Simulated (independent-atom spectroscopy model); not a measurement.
Calculated thin-foil intensities (RBEB ionisation, xraylib yields and rates) for an ideal detector. Only a fixed set of main lines is modelled (Kα, Kβ; from Sc Lℓ, Lη, Lα, Lβ1-4,6,15, Lγ1-3; from Gd Mα and Mβ, which are rough), and Siegbahn partners within 80 eV are merged at their weighted mean. Lines under 0.5 % are left out. Conditions: 80 keV beam, spectrum up to 40 keV.

Question: Which composition gives this spectrum?

```csv
energy (keV),relative intensity
0.677,100.0
1.037,1.4
1.068,0.52
1.188,28.2
1.219,11.9
1.291,1.5
3.954,0.89
4.465,23.0
4.827,10.2
4.897,4.0
5.157,3.6
5.531,1.6
5.804,0.91
9.876,18.7
10.980,2.7
31.817,0.83
32.194,1.5
```

In this model the signal per atom, relative to the largest, is 0.592 for the peak at 0.677, 1.00 for the peak at 1.188, 0.817 for the peak at 4.465.

A. BaGeF₆
B. Ba₂GeF₅
C. Ba₂Ge₃F₁₂
D. Ba₂GeF₆

Answer: A. Assignments: 0.677 F Kα1,2, 1.037 Ge Lℓ, 1.068 Ge Lη, 1.188 Ge Lα1,2, 1.219 Ge Lβ1, 1.291 Ge Lβ3,4, 3.954 Ba Lℓ, 4.465 Ba Lα1,2, 4.827 Ba Lβ1, 4.897 Ba Lβ3,4, 5.157 Ba Lβ2,15, 5.531 Ba Lγ1, 5.804 Ba Lγ2,3, 9.876 Ge Kα1,2, 10.980 Ge Kβ1,3, 31.817 Ba Kα2, 32.194 Ba Kα1. Intensity over signal per atom gives F 100.0/0.592 ≈ 170, Ge 28.2/1.00 ≈ 28, Ba 23.0/0.817 ≈ 28, in the ratio 6 : 1 : 1.
